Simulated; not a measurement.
## Choice of functional: CsBr

```
CELL_PARAMETERS angstrom
4.28600 0.00000 0.00000
0.00000 4.28600 0.00000
0.00000 0.00000 4.28600
ATOMIC_POSITIONS crystal
Cs 0.00000 0.00000 0.00000
Br 0.50000 0.50000 0.50000
```

Atoms are numbered in the order listed.

The cell is COD entry 9008788, as deposited and not checked against the literature; nothing was relaxed. It is an old determination, and later ones may differ.

No spin–orbit coupling, which matters for the heavy atoms here.

One fixed cell is solved with several functionals by all-electron LAPW, scalar-relativistically. A positive pressure means that the functional wants a larger cell.

Numerical set-up: a Γ-centred 6×6×6 k mesh, Fermi–Dirac smearing of 0.03 eV, basis error target 0.25 meV/atom, no spin polarisation.

**Question.** One of the runs gave P (GPa) = 1.05, gap over the k mesh and a high-symmetry path (eV) = 4.53, lowest level at Γ above −25 eV, from the valence-band top or, without a gap, the Fermi level (eV) = -19.76. Which setting was it?
A. r²SCAN
B. LDA
C. PBE
D. PBEsol

**Answer.** C. The full set:
```tsv
setting	P (GPa)	gap over the k mesh and a high-symmetry path (eV)	lowest level at Γ above −25 eV, from the valence-band top or, without a gap, the Fermi level (eV)
PBE	1.05	4.53	-19.76
LDA	-1.68	4.13	-19.78
PBEsol	-0.45	4.34	-19.74
r²SCAN	0.43	5.30	-20.29
```

Cost: 4 timed runs behind this (inputs of 2 atoms) needed 7.8 to 17 s of wall time each, on one thread of Arm Neoverse V1 or Arm Neoverse V2. Launch command: `dft run input.yaml --threads 1 --pin off --max-ram 2048MiB --backend cpu --events-out ev --progress --plain --runs-dir out`. The hosts were shared with other jobs. The program was a development build.
